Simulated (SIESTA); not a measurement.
## TaRu under changes of volume

One of the cells (16.122 Å³/atom); the others are scaled copies at fixed shape and fractional positions:

```
Ta Ru
1.0
     1.65412   -2.34161    0.00000
     1.65412    2.34161    0.00000
     0.00000    0.00000    4.16242
Ta Ru
1 1
Direct
  0.50000 0.50000 0.50000
  0.00000 0.00000 0.00000
```

The cell comes from a database or a generator and needn't be the stable form of this composition.

```yaml
Program: SIESTA 5.4.2
Functional: PBEsol
Potentials_or_basis: PseudoDojo 0.4 standard (PBEsol files)
Basis: DZP (energy shift 0.003 Ry; two zetas on semicore shells)
Grid_cutoff: 800 Ry
Energy_shift: 0.003 Ry
k_mesh: 10 × 10 × 7
Occupations: fermi-dirac, width 0.05 eV
Spin: no spin polarisation
```

| volume (Å³/atom) | energy over the lowest point (meV/atom) | pressure (GPa) |
| --- | --- | --- |
| 15.155 | ? | ? |
| 15.477 | 1.47 | 3.6 |
| 15.800 | 0.00 | -1.9 |
| 16.122 | 9.04 | -6.8 |
| 16.445 | 27.55 | -11.3 |
| 16.767 | 54.61 | -15.3 |
| 17.090 | 89.19 | -18.8 |

Problem. What does the run at 15.155 Å³/atom give?

Solution. Energy over the lowest point 14.81 meV/atom; pressure 9.9 GPa.

Worked out: A Birch-Murnaghan fit of order 3 (a polynomial in V^(-2/3)) to the other rows has its minimum at 15.68 Å³/atom with B0 = V·E''(V) = 266 GPa and B' = 4.4 at fixed shape and positions, which overstates the stiffness. It gives 14.76 meV/atom at 15.155 Å³/atom, against the run's 14.81, and -dE/dV = 9.8 GPa, against 9.9.

Energies are extrapolated to zero smearing.

Caveats: short orbitals over semicore shells can move pressures by several GPa; the basis of atomic orbitals isn't converged, which shifts pressures, moduli and gaps.

Cost: 7 timed runs behind this (PBEsol single point; inputs of 2 atoms) needed 2 to 2.3 min of wall time each (median 2.1 min), on one thread of Intel Xeon Platinum 8259CL (Skylake/Cascade Lake). Launch command of the longest: `siesta TaRu.fdf > TaRu.out 2>&1`. The hosts were shared with other jobs.
